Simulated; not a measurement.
# CaSi2: stress in a strained cell

Aim: deform CaSi2 (equal xx and yy strain of -2 %) and compute stress, forces and field gradients with LAPW, PAW and all-electron datasets made for the crystal.

Method: DFT LDA, scalar-relativistic.

### Step 1. The system as given

Symmetry: P-3m1, No. 164, trigonal system. Conventional cell: a = 3.850 Å, b = 3.850 Å, c = 5.200 Å, α = 90.00°, β = 90.00°, γ = 120.00°. Ca (site symmetry -3m) is surrounded by 6 Si at 3.04 Å. Around Si (site symmetry 3m) lie 3 Si at 2.45 Å and 3 Ca at 3.04 Å.

As a file:

```cif
data_structure
_symmetry_space_group_name_H-M 'P 1'
_symmetry_Int_Tables_number 1
_cell_length_a 3.8500
_cell_length_b 3.8500
_cell_length_c 5.2000
_cell_angle_alpha 90.000
_cell_angle_beta 90.000
_cell_angle_gamma 120.000
_cell_volume 66.75
loop_
_atom_site_label
_atom_site_type_symbol
_atom_site_fract_x
_atom_site_fract_y
_atom_site_fract_z
_atom_site_occupancy
Ca1 Ca 0.00000 0.00000 0.00000 1
Si1 Si 0.33333 0.66667 0.40000 1
Si2 Si 0.66667 0.33333 0.60000 1
```

Atoms are numbered in the order of the input: Ca1, Si2, Si3.

### Step 2. The deformed structure

Space group P-3m1 before, P-3m1 after.

### Step 3. Full-potential LAPW

The input, input.yaml:

```yaml
crystal:
  lattice:
    - [3.7730009316, 0.0, 0.0]
    - [-1.8865004658, 3.2675146553, 0.0]
    - [0.0, 0.0, 5.2]
  atoms:
    - { symbol: Ca, position: [0.0, 0.0, 0.0] }
    - { symbol: Si, position: [0.3333333333, 0.6666666667, 0.4] }
    - { symbol: Si, position: [0.6666666667, 0.3333333333, 0.6] }
kpoints:
  mp_grid: { grid: [11, 11, 7] }
  band_path:
    path:
      - [0.0, 0.0, 0.0]
      - [0.5, 0.0, 0.0]
      - [0.3333333333, 0.3333333333, 0.0]
      - [0.0, 0.0, 0.0]
      - [0.0, 0.0, 0.5]
      - [0.5, 0.0, 0.5]
      - [0.3333333333, 0.3333333333, 0.5]
      - [0.0, 0.0, 0.5]
      - [0.5, 0.0, 0.5]
    npoints: 5
scf:
  occupations: { method: fermi_dirac, width: 0.08 }
hamiltonian:
  xc: lda
  pseudopotentials: { kind: all_electron, lapw: { basis_error: 0.0005 } }
output:
  forces: true
  stress: true
  eigenvalues: true
```

Command:

```bash
$ dft run input.yaml --threads 1 --pin off --max-ram 4096MiB --backend cpu --events-out ev --progress --plain --runs-dir out
```

Standard output, cut to the lines that bear on the results:

```text
LAPW: plane waves up to 7.691 Å⁻¹, error target 5.0e-4 eV per atom; small_component_spin mean_spin; Si in spheres of 1.207 Å, 12 of its electrons in bands, Dirac shells []; Ca in spheres of 1.341 Å, 16 of its electrons in bands, Dirac shells []
[...]
Pseudopotentials: kind: all_electron
Pseudopotential: Ca, LAPW, valence charge 16, Koelling and Harmon's equation, gaussian nucleus
Pseudopotential: Si, LAPW, valence charge 12, Koelling and Harmon's equation, gaussian nucleus
Functional definition: SPW92
[...]
Crystal: 3 atoms, lattice volume = 64.107 Å³
Basis set: ecut = 225.3475412508383 eV, 487 PW (Γ), exchange–correlation at level 2
Bands: 24, of which v1, the nominal top of the filled ones, is band 20 counted from 1 (19 counted from 0)
Symmetry: 12 space group operations
Space group: P-3m1 (ITA 164), of the structure as read, at distance tolerance 4.0e-5 Å
k-points: 94 of 847
[...]
SCF iter   1: F=—  HF=-34201.992746 eV  |F-HF|=—  |Δ(HF+E_count)|=         —  Δρ=2.55e-2  dr2=6.06e-1  ethr=1.51e-3  ⟨swp⟩=2.0  Hψ=14983  notcnv=0
[...]
the basis was enlarged: its passes take 229.4 KiB over the memory plan, 1 of 1 planned eigensolver slots
[...]
SCF iter   9: F=-34201.847724 eV  HF=-34201.847724 eV  |F-HF|=6.75e-9  |Δ(HF+E_count)|=   7.09e-8  Δρ=2.41e-6  dr2=5.10e-9  ethr=7.07e-10  ⟨swp⟩=3.0  Hψ=6906  notcnv=0
[...]
NSCF: frozen V_eff on 41 k-points
SCF converged after 9 iterations
Free energy (F): -34201.847724 eV
[...]
E sigma→0 (E₀):  -34201.844095 eV
Entropy (-TS):   -0.007258 eV (-2.419 meV/atom)
Fermi energy:    8.952811 eV
[...]
--- Forces (eV/Å), atoms counted from 1 ---
  atom   1  Ca     0.00000000     0.00000000     0.00000000
  atom   2  Si    -0.00000000     0.00000000     0.80940717
  atom   3  Si     0.00000000    -0.00000000    -0.80940717
[...]
--- Stress (GPa, compression-positive) ---
       -0.005304      -0.000000       0.000000
        0.000000      -0.005304      -0.000000
        0.000000      -0.000000      -6.493284
  P = ⅓ Tr σ = -2.1680 GPa (-21.680 kbar)
--- Band table (eV; the first three rows and the last of 94) ---
  k-point 0: bands = ["-319.5977", "-319.5920", "-319.5920", "-124.4048", "-124.4006", "-81.2562", "-81.2562", "-81.2441", "-81.2441", "-81.2341", "-81.2302", "-32.1718", "-13.5260", "-13.3478", "-13.3478", "-2.6628", "4.1635", "6.1295", "7.9767", "7.9767", "11.0665", "11.4752", [...]
[...]
```

Wall time 33 s (1 thread of Arm Neoverse V1, shared host); peak memory 0.45 GiB.

In short: pressure -2.17 GPa; no gap; largest force 0.809 eV/Å.

### Step 4. PAW on the default files

The input, input.yaml:

```yaml
crystal:
  lattice:
    - [3.7730009316, 0.0, 0.0]
    - [-1.8865004658, 3.2675146553, 0.0]
    - [0.0, 0.0, 5.2]
  atoms:
    - { symbol: Ca, position: [0.0, 0.0, 0.0] }
    - { symbol: Si, position: [0.3333333333, 0.6666666667, 0.4] }
    - { symbol: Si, position: [0.6666666667, 0.3333333333, 0.6] }
kpoints:
  mp_grid: { grid: [11, 11, 7] }
scf:
  occupations: { method: fermi_dirac, width: 0.08 }
hamiltonian:
  xc: lda
  pseudopotentials: { kind: paw }
output:
  forces: true
  stress: true
  eigenvalues: true
  efg: { contact_densities: true }
```

Command:

```bash
$ dft run input.yaml --threads 1 --pin off --max-ram 4096MiB --backend cpu --events-out ev --progress --plain --runs-dir out
```

Standard output:

```text
Engine: dft
Pseudopotentials: kind: paw
Pseudopotential: Ca, paw, valence charge 10, recommended cutoff 420 eV (normal)
Pseudopotential: Si, paw, valence charge 4, recommended cutoff 420 eV (normal)
[... 1 set-up line as earlier in the session ...]
  exchange = slater_x
  correlation = pw_c
Crystal: 3 atoms, lattice volume = 64.107 Å³
Basis set: ecut = 420 eV, 1265 PW (Γ)
Bands: 13, of which v1, the nominal top of the filled ones, is band 9 counted from 1 (8 counted from 0)
[... 2 set-up lines as earlier in the session ...]
k-points: 94 of 847
Non-local potential: Ca, projectors of the file, l = 0: 3, l = 1: 2, l = 2: 2
Non-local potential: Si, projectors of the file, l = 0: 2, l = 1: 2, l = 2: 2
PAW form: soft (Blöchl's): semilocal exchange-correlation on the pseudo side does not see the compensation charge
PAW frozen core: Ca, regenerated for the run's functional, and the local potential with it (the file was generated under x = pbe(κ = 0.804, μ = 0.2195149727645171), c = pbe(β = 0.06672455060314922))
PAW frozen core: Si, regenerated for the run's functional, and the local potential with it (the file was generated under x = pbe(κ = 0.804, μ = 0.2195149727645171), c = pbe(β = 0.06672455060314922))
PAW one-centre angular grid: Ca, 110 points (default); XC on 64 Gauss nodes
PAW one-centre angular grid: Si, 110 points (default); XC on 64 Gauss nodes
Initial density: superposition of atomic densities (neutral atoms: chi_scale 0, normalization atom), corrected by the library's trained network
Initial wavefunctions: pseudopotential atomic-orbital guess
Functional: x = slater, c = lda
SCF iter   1: F=—  HF=-2991.074764 eV  |F-HF|=—  |Δ(HF+E_count)|=         —  Δρ=5.58e-3  dr2=1.40e-2  ethr=1.77e-3  ⟨swp⟩=7.3  Hψ=9015  notcnv=0
preconditioner: auto → none  [metal: Δε(μ)=0.125 eV  Ē_g=6.592 eV  σ=0.080 eV  W_gap=0.37  n_scr=8 (ndim 8)  ℏωp=14.7 eV  f_vac=0.000  D(μ)=0.33/eV (n_scr^D=0)  sad-step TF]
SCF iter   2: F=—  HF=-2991.073467 eV  |F-HF|=—  |Δ(HF+E_count)|=   1.30e-3  Δρ=3.35e-3  dr2=6.20e-3  ethr=7.77e-5  ⟨swp⟩=1.1  Hψ=2012  notcnv=0
SCF iter   3: F=—  HF=-2991.074069 eV  |F-HF|=—  |Δ(HF+E_count)|=   6.01e-4  Δρ=1.40e-3  dr2=5.16e-3  ethr=3.44e-5  ⟨swp⟩=2.0  Hψ=1891  notcnv=0
SCF iter   4: F=—  HF=-2991.072528 eV  |F-HF|=—  |Δ(HF+E_count)|=   1.54e-3  Δρ=2.35e-4  dr2=7.91e-5  ethr=2.87e-5  ⟨swp⟩=2.0  Hψ=1578  notcnv=0
SCF iter   5: F=—  HF=-2991.072518 eV  |F-HF|=—  |Δ(HF+E_count)|=   9.72e-6  Δρ=9.58e-5  dr2=2.36e-5  ethr=4.39e-7  ⟨swp⟩=2.2  Hψ=1886  notcnv=0
SCF iter   6: F=—  HF=-2991.072512 eV  |F-HF|=—  |Δ(HF+E_count)|=   6.02e-6  Δρ=3.57e-5  dr2=3.18e-6  ethr=1.31e-7  ⟨swp⟩=2.0  Hψ=1456  notcnv=0
SCF iter   7: F=—  HF=-2991.072511 eV  |F-HF|=—  |Δ(HF+E_count)|=   9.26e-7  Δρ=8.40e-6  dr2=2.04e-7  ethr=1.77e-8  ⟨swp⟩=2.0  Hψ=1486  notcnv=0
SCF iter   8: F=-2991.072511 eV  HF=-2991.072511 eV  |F-HF|=8.70e-10  |Δ(HF+E_count)|=   5.84e-8  Δρ=9.25e-7  dr2=9.50e-10  ethr=5.56e-10  ⟨swp⟩=4.4  Hψ=4356  notcnv=0
SCF 1 converged in 8 iterations: F = -2991.072511 eV  dr2 = 9.50e-10
SCF converged after 8 iterations
Free energy (F): -2991.072511 eV
Harris-Foulkes:  -2991.072511 eV  (|F-HF|=8.70e-10)
Internal energy: -2991.065218 eV  (E = F + TS)
E sigma→0 (E₀):  -2991.068864 eV
Entropy (-TS):   -0.007293 eV (-2.431 meV/atom)
Fermi energy:    7.989667 eV
--- Per-component energies (eV) ---
  E_band       = -121.599127
  E_kinetic    = 358.721095
  E_local      = -811.076013  (includes V_loc(G=0)·N_el)
  E_nonlocal   = 121.128950
  E_hartree    = 273.025519
  E_xc         = -245.426874
  E_vxc        = -265.010441  (∫ρ·V_xc dr)
  E_paw        = -1788.232812  (= ΣΔE_a)
  E_vpaw       = -71.412953  (= ΣTr[D̂ρ^β])
  E_aug_tail   = 0.000007  (compensation charges beyond the density's cutoff)
  E_ewald      = -899.656918
  E_core_change = 0.451827  (= ΣΔE_core)
  E_smearing   = -0.007293  (= −TS)
  E_closure    = 0.000000  (closes the sum)
  Σ components = -2991.072511   (vs F -2991.072511, Δ=0.00e0)
--- Forces (eV/Å), atoms counted from 1 ---
  atom   1  Ca     0.00000000     0.00000000     0.00000000
  atom   2  Si    -0.00000000    -0.00000000     0.80595672
  atom   3  Si     0.00000000     0.00000000    -0.80595672
  max |Σ_I F_I| component: 1.85e-17 eV/Å
--- Stress (GPa, compression-positive) ---
        0.010515       0.000000      -0.000000
        0.000000       0.010515      -0.000000
        0.000000      -0.000000      -6.451542
  P = ⅓ Tr σ = -2.1435 GPa (-21.435 kbar)
--- PAW observables at the nuclei: V_zz in 10²¹ V/m², potentials from the cell's mean, atoms counted from 1 ---
  atom   1  Ca V_zz =    +0.894504   η = 0.0000   by run symmetry: allowed
            electrostatic potential = -2213.915332 V   contact ρ = 40969.892884 e/Å³
  atom   2  Si V_zz =    -0.847614   η = 0.0000   by run symmetry: allowed
            electrostatic potential = -1359.903214 V   contact ρ = 12694.340633 e/Å³
  atom   3  Si V_zz =    -0.847614   η = 0.0000   by run symmetry: allowed
            electrostatic potential = -1359.903214 V   contact ρ = 12694.340633 e/Å³
--- Band table (eV; the first three rows and the last of 94) ---
  k-point 0: bands = ["-33.1410", "-14.4990", "-14.3200", "-14.3200", "-3.6278", "3.2043", "5.1671", "7.0134", "7.0134", "10.0973", "10.5105", "10.5105", "10.7862"]
  k-point 1: bands = ["-33.1410", "-14.5012", "-14.3199", "-14.3199", "-3.5765", "2.7074", "5.8278", "7.0649", "7.0649", "9.9798", "9.9798", "10.1064", "10.7570"]
  k-point 2: bands = ["-33.1409", "-14.5062", "-14.3198", "-14.3198", "-3.4537", "1.9847", "7.0524", "7.1972", "7.1972", "9.4327", "9.4327", "10.1034", "10.4860"]
  k-point 93: bands = ["-33.1220", "-14.4658", "-14.4618", "-14.4263", "-0.4096", "0.2626", "3.3691", "5.0375", "5.3747", "8.2896", "10.0658", "10.3274", "11.5695"]
```

It took 6.1 s on 1 thread of Arm Neoverse V1, shared host; peak memory 0.36 GiB.

Result: pressure -2.14 GPa; no gap; largest force 0.806 eV/Å; Vzz Ca1 0.89 (η = 0.00), Si2 -0.85 (η = 0.00) (10²¹ V/m²).

### Step 5. Datasets made for this crystal

Edit input.yaml of step 4 so:

```diff
@@ -15,3 +15,3 @@
   xc: lda
-  pseudopotentials: { kind: paw }
+  pseudopotentials: { kind: all_electron, datasets: crystal }
 output:
```

Command:

```bash
$ dft run input.yaml --threads 1 --pin off --max-ram 4096MiB --backend cpu --events-out ev --progress --plain --runs-dir out
```

Standard output:

```text
hamiltonian.pseudopotentials.datasets: crystal makes datasets for this crystal and solves the spheres of its atoms anew in each pass: cutoff 220.0 eV, the density's 880.0 eV; for an error of 0.50 meV an atom under PBE, 1.5 meV for the cell; an energy difference from a run of another recipe may be off by several times the error for the cell, under r2SCAN by more, where some 0.1 meV an atom stays at smaller errors; Si in spheres of 1.207 Å, 4 of its electrons in bands; Ca in spheres of 1.376 Å, 10 of its electrons in bands
band count auto-derived: 14 (N_el = 18.0; filled up to band 9; 13 by the electrons, moments and atoms)
[... 2 set-up lines as earlier in the session ...]
Pseudopotential: Ca, paw, valence charge 10, recommended cutoff 220 eV (normal), Koelling and Harmon's equation, gaussian nucleus
Pseudopotential: Si, paw, valence charge 4, recommended cutoff 220 eV (normal), Koelling and Harmon's equation, gaussian nucleus
[... 3 set-up lines as earlier in the session ...]
Crystal: 3 atoms, lattice volume = 64.107 Å³
Basis set: ecut = 220 eV, 487 PW (Γ)
Bands: 14, of which v1, the nominal top of the filled ones, is band 9 counted from 1 (8 counted from 0)
[... 2 set-up lines as earlier in the session ...]
k-points: 94 of 847
Non-local potential: Ca, projectors of the file, l = 0: 2, l = 1: 2, l = 2: 2
Non-local potential: Si, projectors of the file, l = 0: 1, l = 1: 1
[... 1 set-up line as earlier in the session ...]
PAW one-centre angular grid: Ca, 110 points (default); XC on its mesh's 1969 points in the sphere
PAW one-centre angular grid: Si, 110 points (default); XC on its mesh's 1957 points in the sphere
Initial density: superposition of atomic densities (neutral atoms: chi_scale 0, normalization atom)
[... 2 set-up lines as earlier in the session ...]
iter 1 solved again at ethr=3.29e-3 eV; its pass at ethr=1.00e-1 eV (dr2=5.91e-1 eV) is discarded
SCF iter   1: F=—  HF=-34201.966331 eV  |F-HF|=—  |Δ(HF+E_count)|=         —  Δρ=2.79e-2  dr2=6.37e-1  ethr=3.29e-3  ⟨swp⟩=4.0  Hψ=8528  notcnv=0
preconditioner: auto → none  [metal: Δε(μ)=0.058 eV  Ē_g=7.283 eV  σ=0.080 eV  W_gap=0.17  n_scr=8 (ndim 8)  ℏωp=14.7 eV  f_vac=0.004  D(μ)=0.28/eV (n_scr^D=0)  sad-step TF]
SCF iter   2: F=—  HF=-34201.888210 eV  |F-HF|=—  |Δ(HF+E_count)|=   7.81e-2  Δρ=1.72e-2  dr2=2.42e-1  ethr=3.29e-3  ⟨swp⟩=2.1  Hψ=2637  notcnv=0
iter 3 solved again at ethr=9.14e-5 eV; its pass at ethr=1.35e-3 eV (dr2=1.65e-2 eV) is discarded
SCF iter   3: F=—  HF=-34201.852672 eV  |F-HF|=—  |Δ(HF+E_count)|=   3.55e-2  Δρ=3.21e-3  dr2=1.74e-2  ethr=9.14e-5  ⟨swp⟩=2.4  Hψ=6827  notcnv=0  defer=23
SCF iter   4: F=—  HF=-34201.852655 eV  |F-HF|=—  |Δ(HF+E_count)|=   1.68e-5  Δρ=2.48e-3  dr2=1.61e-2  ethr=9.14e-5  ⟨swp⟩=4.2  Hψ=3786  notcnv=0  defer=5
SCF iter   5: F=—  HF=-34201.849205 eV  |F-HF|=—  |Δ(HF+E_count)|=   3.45e-3  Δρ=1.20e-3  dr2=3.95e-3  ethr=8.93e-5  ⟨swp⟩=2.2  Hψ=2501  notcnv=0  defer=3
SCF iter   6: F=—  HF=-34201.848467 eV  |F-HF|=—  |Δ(HF+E_count)|=   7.39e-4  Δρ=4.86e-4  dr2=5.94e-4  ethr=2.19e-5  ⟨swp⟩=3.2  Hψ=3359  notcnv=0  defer=2
SCF iter   7: F=—  HF=-34201.848326 eV  |F-HF|=—  |Δ(HF+E_count)|=   1.40e-4  Δρ=1.43e-4  dr2=5.67e-5  ethr=3.30e-6  ⟨swp⟩=3.2  Hψ=2511  notcnv=0
SCF iter   8: F=—  HF=-34201.848315 eV  |F-HF|=—  |Δ(HF+E_count)|=   1.11e-5  Δρ=2.38e-5  dr2=1.54e-6  ethr=3.15e-7  ⟨swp⟩=3.6  Hψ=2688  notcnv=0
SCF iter   9: F=-34201.848315 eV  HF=-34201.848315 eV  |F-HF|=2.50e-9  |Δ(HF+E_count)|=   9.59e-8  Δρ=3.18e-6  dr2=5.15e-9  ethr=8.57e-9  ⟨swp⟩=4.0  Hψ=2888  notcnv=0
SCF 1 converged in 9 iterations: F = -34201.848318 eV  dr2 = 5.15e-9
  Residual-converged pass: ⟨swp⟩=5.1  Hψ=4051  notcnv=0  max |occ|·‖R‖ = 6.4e-6 eV (tolerance 6.5e-6 eV)  dr2=4.56e-9  dr2_onsite=4.00e-9  max |Δocc| = 5.9e-8
SCF converged after 9 iterations
Free energy (F): -34201.848318 eV
Harris-Foulkes:  -34201.848318 eV  (|F-HF|=2.50e-9)
Internal energy: -34201.841061 eV  (E = F + TS)
E sigma→0 (E₀):  -34201.844689 eV
Entropy (-TS):   -0.007258 eV (-2.419 meV/atom)
Past the cutoff: the bands carry plane waves up to 1.75 times it, of which those up to 1.5 times it add -0.000111 eV an atom, each by itself; the spheres take 0.000102 eV an atom off the energy for waves past 1.75 times it
By the cutoff:   a pressure is off by up to 0.005 GPa (1.2 times the spheres' own share and the shells' term, over an atom's volume, and 0.004 GPa: a bound that held against runs at twice the plane waves)
Past the cutoffs: a stress includes 0.0011 GPa for waves and charges beyond them, in addition to the slope of what the spheres take
In the spheres:  the bands' charges fall short by 2.3e-7 e at most (sound up to 1e-3)
Fermi energy:    8.952781 eV
--- Per-component energies (eV) ---
  The terms above E_closure are by the made datasets' own strengths, without shells solved beside the bands.
--- Forces (eV/Å), atoms counted from 1 ---
  atom   1  Ca     0.00000000    -0.00000000     0.00000000
  atom   2  Si     0.00000000    -0.00000000     0.80934245
  atom   3  Si     0.00000000     0.00000000    -0.80934245
  max |Σ_I F_I| component: 4.63e-18 eV/Å
--- Stress (GPa, compression-positive) ---
       -0.007011       0.000000       0.000000
       -0.000000      -0.007011      -0.000000
        0.000000      -0.000000      -6.495563
  P = ⅓ Tr σ = -2.1699 GPa (-21.699 kbar)
--- PAW observables at the nuclei: V_zz in 10²¹ V/m², potentials from the cell's mean, atoms counted from 1 ---
  atom   1  Ca V_zz =    +0.901547   η = 0.0000   by run symmetry: allowed
            electrostatic potential = -2210.872125 V   contact ρ = 41013.491121 e/Å³
  atom   2  Si V_zz =    -0.878981   η = 0.0000   by run symmetry: allowed
            electrostatic potential = -1356.641013 V   contact ρ = 12703.144092 e/Å³
  atom   3  Si V_zz =    -0.878981   η = 0.0000   by run symmetry: allowed
            electrostatic potential = -1356.641013 V   contact ρ = 12703.144092 e/Å³
--- Band table (eV; the first three rows and the last of 94) ---
  k-point 0: bands = ["-32.1718", "-13.5260", "-13.3479", "-13.3479", "-2.6628", "4.1635", "6.1294", "7.9766", "7.9766", "11.0665", "11.4752", "11.4752"]
  k-point 1: bands = ["-32.1718", "-13.5282", "-13.3478", "-13.3478", "-2.6114", "3.6671", "6.7895", "8.0283", "8.0283", "10.9437", "10.9437", "11.0753"]
  k-point 2: bands = ["-32.1717", "-13.5332", "-13.3477", "-13.3477", "-2.4884", "2.9445", "8.0136", "8.1608", "8.1608", "10.3958", "10.3958", "11.0707"]
  k-point 93: bands = ["-32.1528", "-13.4927", "-13.4900", "-13.4545", "0.5546", "1.2266", "4.3331", "5.9982", "6.3351", "9.2528", "11.0296", "11.2913"]
```

Wall time 9.7 s (1 thread of Arm Neoverse V1, shared host); peak memory 0.42 GiB.

Result: pressure -2.17 GPa; no gap; largest force 0.809 eV/Å; Vzz Ca1 0.90 (η = 0.00), Si2 -0.88 (η = 0.00) (10²¹ V/m²).

### Step 6. Stress and forces compared

Stress (GPa, compression positive):

| method | xx | yy | zz | yz | xz | xy |
| --- | --- | --- | --- | --- | --- | --- |
| LAPW | -0.01 | -0.01 | -6.49 | 0.00 | 0.00 | 0.00 |
| PAW | 0.01 | 0.01 | -6.45 | 0.00 | 0.00 | 0.00 |
| crystal datasets | -0.01 | -0.01 | -6.50 | 0.00 | 0.00 | 0.00 |

Forces (eV/Å):

| atom | LAPW x | LAPW y | LAPW z | PAW x | PAW y | PAW z | crystal datasets x | crystal datasets y | crystal datasets z |
| --- | --- | --- | --- | --- | --- | --- | --- | --- | --- |
| Ca1 | 0.000 | 0.000 | 0.000 | 0.000 | 0.000 | 0.000 | 0.000 | 0.000 | 0.000 |
| Si2 | 0.000 | 0.000 | 0.809 | 0.000 | 0.000 | 0.806 | 0.000 | 0.000 | 0.809 |
| Si3 | 0.000 | 0.000 | -0.809 | 0.000 | 0.000 | -0.806 | 0.000 | 0.000 | -0.809 |

```
          method  pressure (GPa)  largest force (eV/Å)  Vzz Ca1 (10²¹ V/m²)  Vzz Si2 (10²¹ V/m²)  SCF cycles, by the record's count
            LAPW           -2.17                 0.809                    –                    –                                  9
             PAW           -2.14                 0.806                 0.89                -0.85                                  8
crystal datasets           -2.17                 0.809                 0.90                -0.88                                  9
```

### Step 7. Summary of results

| quantity | value |
| --- | --- |
| pressure | LAPW -2.17, PAW -2.14, crystal datasets -2.17 GPa |
| largest shear or deviatoric stress (LAPW) | 4.33 GPa |

The largest part of the stress beyond the pressure is 4.33 GPa in size, in the zz component; the atoms are carried along and not relaxed. No run of the undeformed cell stands beside it, so pressure and stress hold what the given cell had before the change, as far as its symmetry allows. PAW: stress within 0.05 GPa of LAPW, forces within 4 meV/Å. Crystal datasets: stress within 0.01 GPa of LAPW, forces within 1 meV/Å.
